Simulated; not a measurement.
The same calculation of SrMoO3, space group Pm-3m as a Python script and as an input file (Python API).

The script, `run_bands.py`:
```python
# -*- coding: utf-8 -*-
import warnings

import dft as az
import numpy as np
from pymatgen.core import Lattice, Structure
from pymatgen.io.ase import AseAtomsAdaptor


def main():
    warnings.simplefilter("ignore", az.DeckWarning)

    pmg_structure = Structure(
        Lattice([(4.08058, 0.0, 0.0), (0.0, 4.08058, 0.0), (0.0, 0.0, 4.08058)]),
        ["Sr", "Mo", "O", "O", "O"],
        [
            (0.5, 0.5, 0.5),
            (0.0, 0.0, 0.0),
            (0.5, 0.0, 0.0),
            (0.0, 0.5, 0.0),
            (0.0, 0.0, 0.5),
        ],
    )
    crystal = az.Crystal.from_ase(AseAtomsAdaptor.get_atoms(pmg_structure))

    path = [
        ("G", (0.0, 0.0, 0.0)),
        ("X", (0.0, 0.5, 0.0)),
        ("M", (0.5, 0.5, 0.0)),
        ("G", (0.0, 0.0, 0.0)),
        ("R", (0.5, 0.5, 0.5)),
        ("X", (0.0, 0.5, 0.0)),
    ]
    calc = (
        crystal.calculation()
        .functional("pbesol")
        .kpoints(6)
        .occupations(az.OccupationsMethod.FERMI_DIRAC, width=0.15)
        .band_structure([point for _, point in path], intervals=8)
        .scf(extra_bands=10)
        .bader_charges()
        .band_table()
    )
    out = calc.run()
    summary = out.report

    for key in ("converged", "n_iterations", "n_electrons", "n_kpoints", "n_pw", "n_symmetry_ops", "free_energy_ev", "fermi_energy_ev"):
        print(f"{key:18s} {summary[key]}")

    charges = out.bader_charges()
    for atom in charges.atoms:
        print(f"Bader charge {atom.symbol:2s} {atom.partial_charge_e:+.3f} e")

    edges = summary.get("band_edges_ev")
    if edges:
        print(f"band edges on the mesh: {edges[0]:.3f} and {edges[1]:.3f} eV, gap {edges[1] - edges[0]:.3f} eV")
    else:
        print("no band edges reported (a metal, or a gap too narrow for this smearing); Fermi level", round(summary["fermi_energy_ev"], 3), "eV")

    bands = out.band_structure()
    fermi = bands.fermi_energy_ev
    print(f"zero of the bands: {fermi:.3f} eV, the Fermi level found on the SCF mesh")
    for spin, channel in enumerate(bands.channels):
        levels = channel.eigenvalues_ev - fermi
        crossing = [b for b in range(levels.shape[1]) if levels[:, b].min() < 0 < levels[:, b].max()]
        print(f"channel {spin}: bands that cross the Fermi level on this path:", [b + 1 for b in crossing] or "none")
        shown = crossing or sorted(np.argsort(np.abs(levels).min(axis=0))[:2])
        for k, row in zip(bands.kpoints_frac, levels[:, shown]):
            print(f"{k[0]:7.3f} {k[1]:7.3f} {k[2]:7.3f}  ", " ".join(f"{e:8.3f}" for e in row))


if __name__ == "__main__":
    main()
```

`python run_bands.py` gives:
```text
converged          True
n_iterations       7
n_electrons        42.0
n_kpoints          20
n_pw               1357
n_symmetry_ops     48
free_energy_ev     -10076.769469692292
fermi_energy_ev    12.33110770324499
Bader charge Sr +1.609 e
Bader charge Mo +2.092 e
Bader charge O  -1.234 e
Bader charge O  -1.234 e
Bader charge O  -1.234 e
no band edges reported (a metal, or a gap too narrow for this smearing); Fermi level 12.331 eV
zero of the bands: 12.331 eV, the Fermi level found on the SCF mesh
channel 0: bands that cross the Fermi level on this path: [21, 22, 23]
  0.000   0.000   0.000     -1.797   -1.797   -1.797
  0.000   0.062   0.000     -1.791   -1.671   -1.671
  0.000   0.125   0.000     -1.774   -1.353   -1.353
  0.000   0.188   0.000     -1.748   -0.938   -0.938
  0.000   0.250   0.000     -1.717   -0.496   -0.496
  0.000   0.313   0.000     -1.685   -0.079   -0.079
  0.000   0.375   0.000     -1.658    0.266    0.266
  0.000   0.438   0.000     -1.639    0.495    0.495
  0.000   0.500   0.000     -1.632    0.576    0.576
  0.062   0.500   0.000     -1.521    0.577    0.584
  0.125   0.500   0.000     -1.231    0.579    0.615
  0.188   0.500   0.000     -0.842    0.582    0.683
  0.250   0.500   0.000     -0.422    0.586    0.800
  0.313   0.500   0.000     -0.025    0.590    0.958
  0.375   0.500   0.000      0.303    0.594    1.125
  0.438   0.500   0.000      0.521    0.597    1.255
  0.500   0.500   0.000      0.598    0.598    1.304
  0.438   0.438   0.000      0.510    0.530    1.204
  0.375   0.375   0.000      0.261    0.334    0.920
  0.313   0.313   0.000     -0.111    0.023    0.501
  0.250   0.250   0.000     -0.549   -0.376    0.002
  0.188   0.188   0.000     -0.996   -0.828   -0.534
  0.125   0.125   0.000     -1.395   -1.279   -1.078
  0.062   0.062   0.000     -1.686   -1.646   -1.566
  0.000   0.000   0.000     -1.797   -1.797   -1.797
  0.062   0.062   0.062     -1.597   -1.542   -1.542
  0.125   0.125   0.125     -1.142   -1.015   -1.015
  0.188   0.188   0.188     -0.569   -0.436   -0.436
  0.250   0.250   0.250      0.036    0.134    0.134
  0.313   0.313   0.313      0.592    0.665    0.665
  0.375   0.375   0.375      1.051    1.111    1.111
  0.438   0.438   0.438      1.387    1.416    1.416
  0.500   0.500   0.500      1.526    1.526    1.526
  0.438   0.500   0.438      1.414    1.452    1.473
  0.375   0.500   0.375      1.119    1.273    1.326
  0.313   0.500   0.313      0.702    1.058    1.122
  0.250   0.500   0.250      0.197    0.856    0.914
  0.188   0.500   0.188     -0.365    0.703    0.746
  0.125   0.500   0.125     -0.936    0.614    0.641
  0.062   0.500   0.062     -1.421    0.581    0.590
  0.000   0.500   0.000     -1.632    0.576    0.576
```

`input.yaml`:
```yaml
crystal:
  lattice:
    - [4.08058, 0.0, 0.0]
    - [0.0, 4.08058, 0.0]
    - [0.0, 0.0, 4.08058]
  atoms:
    - { symbol: Sr, position: [0.5, 0.5, 0.5] }
    - { symbol: Mo, position: [0.0, 0.0, 0.0] }
    - { symbol: O, position: [0.5, 0.0, 0.0] }
    - { symbol: O, position: [0.0, 0.5, 0.0] }
    - { symbol: O, position: [0.0, 0.0, 0.5] }
kpoints:
  mp_grid:
    grid: [6, 6, 6]
  band_path:
    path:
      - [0.0, 0.0, 0.0]
      - [0.0, 0.5, 0.0]
      - [0.5, 0.5, 0.0]
      - [0.0, 0.0, 0.0]
      - [0.5, 0.5, 0.5]
      - [0.0, 0.5, 0.0]
    npoints: 8
hamiltonian:
  xc: pbesol
scf:
  n_extra_bands: 10
  occupations:
    method: fermi_dirac
    width: 0.15
output:
  bader: true
  eigenvalues: true
```

What to keep in mind:
- Total energies depend on the potentials; only differences at equal settings carry meaning. A total without «per atom» is that of the cell as typed.
- The run is spin-unpolarised.
- The computed bands are complete only to about 5.2 eV above the Fermi level.
- The mesh is modest for a metal, so energies can be off by several to tens of meV an atom and pressures by half a GPa or more; differences at equal mesh fare better.
- The zero of the levels is a convention of the potentials, so an absolute Fermi energy is no work function.
- A Fermi-Dirac width this large means warm electrons, whose thermal share enters the free energy.
- The structure comes from a database of computed cells and needn't be a stable or known phase.
- Levels are Kohn-Sham eigenvalues on this mesh, without spin-orbit coupling.
- It ran for 49 s on 1 thread of Intel(R) Xeon(R) Platinum 8488C (Sapphire Rapids), with other jobs on the host, peak memory 0.48 GiB.

(A comment or docstring line of the script was reworded after the run, the code is as it ran; lines on the test bed's own set-up are left out of the output.)
